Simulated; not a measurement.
AgI, DFT, LDA, all-electron PAW with datasets made for the crystal, scalar-relativistic, run on 1 thread of Arm Neoverse V1 on a shared host.

The cell comes from COD entry 1509387, which wasn't checked; take it as a given geometry. The listed cell was then made from it by scaling, straining or moving an atom.

Command: `dft run input.yaml --threads 1 --pin off --max-ram 4096MiB --backend cpu --events-out ev --progress --plain --runs-dir out`

```yaml
crystal:
  lattice:
    - [4.6716, 0.0, 0.0]
    - [0.0, 4.6716, 0.0]
    - [0.0, 0.0, 6.0]
  atoms:
    - { symbol: Ag, position: [0.0, 0.0, 0.0] }
    - { symbol: Ag, position: [0.5, 0.5, 0.0] }
    - { symbol: I, position: [0.5, 0.0, 0.3] }
    - { symbol: I, position: [0.0, 0.5, 0.7] }
kpoints:
  mp_grid: { grid: [6, 6, 5] }
scf:
  occupations: { method: fermi_dirac, width: 0.02 }
hamiltonian:
  xc: lda
  pseudopotentials: { kind: all_electron, datasets: crystal }
output:
  forces: true
  stress: true
  eigenvalues: true
  efg: { contact_densities: true }
```

How large is the problem that the program sets up?

30 irreducible k-points, 1123 plane waves at Γ, 22 bands.

Estimate the wall time and the peak memory.

15 s of wall time for 10 SCF iterations, with a peak of 0.58 GiB. Times on shared machines scatter by tens of per cent.

And the same cell and mesh by PAW (frozen-core files), asked for forces, stress, eigenvalues, efg, on the same hardware?

12 s, peak memory 0.46 GiB.
